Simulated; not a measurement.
Take a crystal in which Sr has been replaced by Ba on all its sites, with the cell rescaled by a rough guess (in some cases also distorted within its space group) and nothing relaxed:

```xyz
4
Lattice="4.4871 0.0000 0.0000 -2.2435 3.8859 0.0000 0.0000 0.0000 5.2490" Properties=species:S:1:pos:R:3 pbc="T T T"
Ba    0.0000    2.5906    4.9853
Ba    2.2435    1.2953    2.3608
O     0.0000    2.5906    2.2320
O     2.2435    1.2953    4.8565
```

The calculation used DFT PBE, scalar-relativistic, plane waves, PAW.

Settings: cutoff 420 eV, Γ-centred mesh 9×9×6 on the computed 4-atom cell, Gaussian smearing of 0.02 eV; no spin polarisation.

Question: Will this cell want to expand or contract, and how hard?

Answer: The pressure is 7.7 GPa (positive in compression), so the cell would expand.

Question: Is it a metal on this mesh?

Answer: No: the gap is 1.95 eV, the least direct gap 1.95 eV.

Question: What is its energy against the elements in their standard states?

Answer: -2.440 eV/atom at this unrelaxed geometry, with the elements in the same functional.

Spin-orbit coupling is left out, which matters for the bands of heavy elements. An odd mesh misses points on the zone edge, so a gap read on it can be too wide.

This form isn't the usual stable structure of the compound.

Cost: 3 timed runs behind this needed 3.5 to 39 s of wall time each, on one thread (processor not recorded). Among them: PBE single point, 23 s. The program was a development build.
